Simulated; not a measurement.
**Fe: predicting SCF behaviour**

System: Fe, an experimental structure (space group Im-3m); the cell holds 1 atom. Source: COD entry 9006588, which need not be the ambient phase.

```yaml
crystal:
  lattice:
    - [-1.43290, 1.43290, 1.43290]
    - [1.43290, -1.43290, 1.43290]
    - [1.43290, 1.43290, -1.43290]
  atoms:
    - { symbol: Fe, position: [0.00000, 0.00000, 0.00000] }
```

Site labels below count the atoms in this order, from 1.

Theory: DFT, PBE, PAW, plane waves, scalar-relativistic.

```yaml
Plane-wave_cutoff: 420 eV
k-point_mesh: 12×12×12 (Γ-centred)
Occupations: Fermi–Dirac smearing, 0.1 eV
Valence_electrons: 16
Spin: collinear, starting moments Fe1 4.00 μB
```

Site moments are integrals over atomic spheres and don't add up to the total.

The starting density is a sum of atomic densities. β is the mixing step of the charge; the magnetisation has a step of its own, which the program sets unless it is named.

With one magnetic atom in the cell its copies can only be parallel; orders in a larger cell may lie lower. Only one magnetic start was run, with no search, so the state need not be the lowest.

Default run: converged in 9 iterations, spin-polarised, site moments Fe1 2.29 μB, total 2.24 μB per cell, no gap on the k-mesh. The search for lower states is off, and runs that name a mixer don't switch to direct minimisation.

(1) Change to Anderson, β 0.8, backtracking line search (limit 100 iterations). Does it converge, and to what?

(2) What happens with Anderson, β 0.02, history 4, no preconditioner (limit 100 iterations)?

(3) What happens with fixed occupations (limit 100 iterations)?

(4) Rank these settings by the iterations they needed, fewest first.
A. Anderson, β 0.2, history 2, no preconditioner
B. MSR1 mixing, preconditioner Kerker
C. Anderson, β 0.02, history 4, no preconditioner
D. Anderson, β 0.8, history 12, no preconditioner
E. linear mixing, β 0.4, Kerker

Results:

(1) Converged in 12 iterations: the same free energy.

(2) Converged in 94 iterations: the same free energy.

(3) Input refused. inconsistent input (scf.occupations.method, magnetization): a σ = 0 step fill (method: fixed, or a smearing width below the step floor) with no hard lock on the total moment puts the same N_el/2 bands in each spin channel, which gives a total moment of zero, but the starting moments sum to +4.0000 μB; [...]

(4) B (9), D (13), A (22), E (32), C (94).

Run times: 7 of the runs behind this took 0.95 to 4.6 s of wall time each (median 1.4 s), on 2 threads of Arm Neoverse V2. Launch command: `dft run input.yaml --threads 2 --pin off --max-ram 5120MiB --backend cpu --events-out ev --progress --plain --runs-dir out`. The hosts were shared with other jobs. The program was a development build.
